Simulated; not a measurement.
Runs of the program on KSe. The structure is cubic, space group Fm-3m (No. 225). Conventional cell: a = 6.745 Å, b = 6.745 Å, c = 6.745 Å, α = 90.00°, β = 90.00°, γ = 90.00°. Se (site symmetry m-3m) has 6 K at 3.37 Å as nearest neighbours. Around K (site symmetry m-3m) lie 6 Se at 3.37 Å. The cell comes from a database or a generator and needn't be the stable form of this composition.

```csv
task,level,k mesh,cutoff (eV),smearing,basis error allowed,mesh quality,gap on the mesh (eV),pressure (GPa)
single point,RPBE,7 × 7 × 7,121,gaussian 0.05 eV,0.001 eV/atom,not flagged,none,(a)
elastic constants,PBE,5 × 5 × 5,131,gaussian 0.05 eV,0.001 eV/atom,coarse,none,-0.2
single point,PBEsol,7 × 7 × 7,122,gaussian 0.05 eV,0.001 eV/atom,not flagged,none,-1.2
single point,PBE,7 × 7 × 7,122,gaussian 0.02 eV,0.001 eV/atom,not flagged,none,-0.2
single point,PBE,4 × 4 × 4,101,fermi-dirac 0.03 eV,0.004 eV/atom,coarse,none,-0.3
```

Alike in all rows: potentials or basis all-electron LAPW, scalar-relativistic; no spin polarisation; cell as given.

Estimate the missing entries.

(a) 1.0.

Caveats: some runs use coarse meshes; the k mesh is thin for a metal, which can move the energy by tens of meV per atom (some runs); a metal's response needs a denser mesh (some runs); the elastic tensor has a negative eigenvalue, so either the cell is unstable as it stands or the mesh is too thin (some runs).

A k mesh can miss the band edges, and the runs leave out spin-orbit coupling on Se.

A gap of «none» marks a metal or a gap under the smearing width.

The runs don't all hold the same shells in valence.

Wall times with 2 atoms in the input: PBE single point (2 runs), 1.2 to 3 s each; PBEsol single point, 2.9 s; RPBE single point, 3 s; PBE elastic-constant run, 16 s. They ran on one thread of Arm Neoverse V2. Launch command: `dft run input.yaml --threads 1 --pin off --max-ram 3072MiB --backend cpu --events-out ev --progress --plain --runs-dir out`. Each time covers all that its run computed. The hosts were shared with other jobs. The program was a development build.
